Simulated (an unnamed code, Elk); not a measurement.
## SrCd: eigenvalues along the path

```
Sr Cd
1.0
     4.03563    0.00000    0.00000
     0.00000    4.03563    0.00000
     0.00000    0.00000    4.03563
Sr Cd
1 1
Direct
  0.50000 0.50000 0.50000
  0.00000 0.00000 0.00000
```

Atom numbers follow the list: Sr1, Cd2.

The cell is the one relaxed in the Materials Project (mp-30496), not relaxed further here; entries there can be hypothetical.

All numbers below come from Elk 11.2.3 with local patches, DFT, PBE, all-electron APW+lo, Dirac cores, scalar-relativistic bands with second-variational spin-orbit coupling.

The runs use a Γ-centred 8×8×8 k mesh, Fermi–Dirac smearing of 0.0816 eV, R·Kmax = 8 on the mean sphere radius, lmax = 10, no spin polarisation; local orbitals for empty d or f shells were added to the species files; the unnamed code's LAPW agrees with Elk's plain run of this crystal in finding no gap (where the two part, Elk's levels and gaps are left out); second-variational spin–orbit splittings of p shells run somewhat low.

Path points, in fractions of the reciprocal vectors: Γ (0.000, 0.000, 0.000), X (0.000, 0.500, 0.000), M (0.500, 0.500, 0.000), R (0.500, 0.500, 0.500). Levels in eV from the Fermi level, one of each degenerate spinor pair; bands 9 to 51, counted from the lowest band of the run. The gap is zero.

```
# k(1/Å) point b9 b11 b13 b15 b17 b19 b21 b23 b25 b27 b29 b31 b33 b35 b37 b39 b41 b43 b45 b47 b49 b51
0.000 Γ -18.53 -17.41 -17.41 -8.98 -8.98 -8.31 -8.31 -8.22 -5.76 1.34 1.34 3.62 4.04 4.04 5.09 5.09 5.15 6.81 10.60 10.60 11.70 11.70
0.259 - -18.55 -17.45 -17.41 -8.98 -8.96 -8.31 -8.29 -8.23 -5.44 0.71 1.42 3.11 3.30 3.60 5.12 5.92 6.06 7.91 8.97 11.33 12.13 12.16
0.519 - -18.58 -17.51 -17.40 -8.97 -8.94 -8.30 -8.25 -8.24 -4.56 -1.05 1.62 2.42 2.55 4.60 5.14 7.33 7.50 7.54 8.51 10.81 11.12 11.29
0.778 X -18.60 -17.54 -17.39 -8.97 -8.93 -8.30 -8.24 -8.23 -3.61 -2.40 1.73 2.16 2.27 5.16 6.03 6.97 7.64 8.89 9.03 9.24 9.58 9.81
0.973 - -18.60 -17.55 -17.41 -8.97 -8.93 -8.30 -8.25 -8.22 -3.56 -2.18 1.81 1.84 2.37 4.86 6.04 7.22 7.38 7.57 8.91 9.51 9.94 11.29
1.168 - -18.61 -17.56 -17.43 -8.97 -8.94 -8.30 -8.28 -8.21 -3.42 -1.57 1.00 1.98 2.80 4.33 5.91 6.59 6.65 7.80 8.03 10.78 11.02 11.51
1.362 - -18.63 -17.58 -17.44 -8.97 -8.95 -8.31 -8.29 -8.19 -3.22 -0.70 0.26 1.63 3.40 3.93 5.95 6.19 6.52 6.68 8.56 9.84 11.82 12.25
1.557 M -18.63 -17.60 -17.44 -8.97 -8.96 -8.32 -8.29 -8.18 -3.12 -0.07 -0.03 1.08 3.78 3.79 6.03 6.11 6.27 6.70 8.77 8.79 11.87 13.13
1.832 - -18.62 -17.57 -17.44 -8.97 -8.95 -8.30 -8.29 -8.20 -3.44 -0.56 0.11 1.96 3.28 3.93 5.73 5.79 6.83 7.10 9.37 9.69 11.80 12.14
2.107 - -18.59 -17.51 -17.43 -8.97 -8.95 -8.29 -8.27 -8.24 -4.47 0.04 0.52 2.31 2.92 4.33 4.97 5.36 7.67 8.30 10.09 10.65 11.40 11.65
2.383 - -18.55 -17.44 -17.42 -8.97 -8.97 -8.30 -8.29 -8.23 -5.41 1.04 1.16 2.61 3.26 4.28 4.85 5.40 6.24 8.42 9.48 10.34 12.31 12.72
2.658 Γ -18.53 -17.41 -17.41 -8.98 -8.98 -8.31 -8.31 -8.22 -5.76 1.34 1.34 3.62 4.04 4.04 5.09 5.09 5.15 6.81 10.60 10.60 11.70 11.70
2.928 - -18.55 -17.43 -17.43 -8.97 -8.97 -8.30 -8.30 -8.23 -5.42 1.15 1.19 2.41 3.61 3.75 5.45 5.50 5.70 8.56 9.90 9.90 11.98 12.73
3.197 - -18.58 -17.48 -17.47 -8.96 -8.95 -8.27 -8.27 -8.26 -4.52 0.73 0.85 1.27 3.13 3.17 5.90 6.36 6.42 8.91 9.86 9.91 11.81 12.62
3.467 - -18.63 -17.52 -17.52 -8.95 -8.94 -8.30 -8.23 -8.23 -3.40 0.08 0.21 1.25 3.17 3.22 4.56 7.09 7.11 7.61 9.58 9.69 12.16 12.95
3.737 - -18.66 -17.56 -17.56 -8.94 -8.93 -8.31 -8.19 -8.18 -2.24 -0.56 -0.44 0.98 3.52 3.85 3.93 6.96 6.97 7.88 8.97 9.07 9.82 15.39
4.006 R -18.67 -17.57 -17.57 -8.92 -8.92 -8.31 -8.16 -8.16 -0.86 -0.84 -0.70 -0.70 4.34 4.54 4.54 6.41 6.41 7.33 8.90 9.02 9.02 18.37
4.226 - -18.66 -17.57 -17.56 -8.93 -8.93 -8.31 -8.18 -8.17 -1.99 -0.69 -0.53 0.72 3.59 3.91 4.34 6.47 7.09 7.94 8.87 9.13 9.40 15.94
4.447 - -18.64 -17.56 -17.51 -8.95 -8.93 -8.31 -8.23 -8.19 -2.81 -0.75 0.02 2.24 2.94 3.05 4.23 6.39 7.83 8.20 8.59 9.35 11.33 13.29
4.667 - -18.62 -17.56 -17.46 -8.96 -8.94 -8.29 -8.27 -8.21 -3.30 -1.42 0.86 2.34 2.63 3.56 5.37 6.21 7.57 8.10 8.91 9.31 11.15 13.09
4.887 - -18.60 -17.55 -17.41 -8.97 -8.93 -8.30 -8.25 -8.23 -3.54 -2.12 1.76 1.89 2.36 4.68 6.07 7.01 7.40 7.83 9.01 9.23 9.85 11.79
5.107 X -18.60 -17.54 -17.39 -8.97 -8.93 -8.30 -8.24 -8.23 -3.61 -2.40 1.73 2.16 2.27 5.16 6.03 6.97 7.64 8.89 9.03 9.24 9.58 9.81
6.208 R -18.67 -17.57 -17.57 -8.92 -8.92 -8.31 -8.16 -8.16 -0.86 -0.84 -0.70 -0.70 4.34 4.54 4.54 6.41 6.41 7.33 8.90 9.02 9.02 18.37
6.467 - -18.66 -17.58 -17.54 -8.94 -8.93 -8.32 -8.20 -8.17 -2.12 -0.64 -0.55 1.10 3.03 4.22 4.33 6.37 6.72 8.83 8.92 9.10 9.15 15.77
6.727 - -18.64 -17.59 -17.47 -8.96 -8.95 -8.32 -8.26 -8.18 -2.87 -0.27 -0.21 1.60 3.47 3.91 3.95 6.30 6.71 8.10 9.02 9.02 11.64 12.87
6.986 M -18.63 -17.60 -17.44 -8.97 -8.96 -8.32 -8.29 -8.18 -3.12 -0.07 -0.03 1.08 3.78 3.79 6.03 6.11 6.27 6.70 8.77 8.79 11.87 13.13
```

Wall times with 2 atoms in the input: unnamed code, 7.3 s on one thread (processor not recorded). The times give a sense of scale. Some hosts were shared, so the times are rough. The unnamed code was a development build.
